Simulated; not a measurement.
**Two states of RbFeS2**

```
Fe Rb S
1.0
     3.60726    5.83013    0.00000
     3.60726   -5.83013    0.00000
     4.12171    0.00000  -10.09996
Fe Rb S
4 4 8
Direct
  0.00000 0.00000 0.37500
  0.00000 0.00000 0.87500
  0.00000 0.00000 0.12500
  0.00000 0.00000 0.62500
  0.35400 0.64600 0.37500
  0.35400 0.64600 0.87500
  0.64600 0.35400 0.12500
  0.64600 0.35400 0.62500
  0.29900 0.07900 0.46500
  0.29900 0.07900 0.96500
  0.92100 0.70100 0.28500
  0.92100 0.70100 0.78500
  0.70100 0.92100 0.03500
  0.70100 0.92100 0.53500
  0.07900 0.29900 0.21500
  0.07900 0.29900 0.71500
```

Method: PBE, with U_eff = 5.18 eV on Fe d (all-electron-ortho-atomic projectors); PAW, plane waves to 420 eV, 3×3×2 Γ-centred mesh, cold occupations (width 0.0471 eV), atoms fixed.

State A: Fe1 down, Fe2 down, Fe3 up, Fe4 up (collinear spin). State B: Fe1 up, Fe2 down, Fe3 up, Fe4 down (collinear spin).

Question: Which state is lower, and how do they differ?

Answer: State A is lower by 59.3 meV an atom at zero smearing.

```tsv
state	free energy (meV/atom)	largest moment in a small sphere (μB)	net moment (μB/cell)	gap on mesh (eV)	pressure (GPa)	largest force (eV/Å)
A	0.0	3.43	0.00	1.41	2.9	1.03
B	59.4	3.25	0.00	metal	3.2	1.14
```

Origin: a database entry at a rescaled volume. Caveats: an odd or shifted mesh can miss the band edges, so this level's true gap may be smaller; gaps of Fe, Co and Ni magnets come out low on these datasets; another magnetic order, which this cell may not hold, can open a gap; the k mesh is coarse if the cell is a metal.

Timing: of two timed runs behind this (inputs of 16 atoms), the shorter needed 2.8 min of wall time and the longer 3 min, on 2 threads (processor not recorded). The program was a development build.
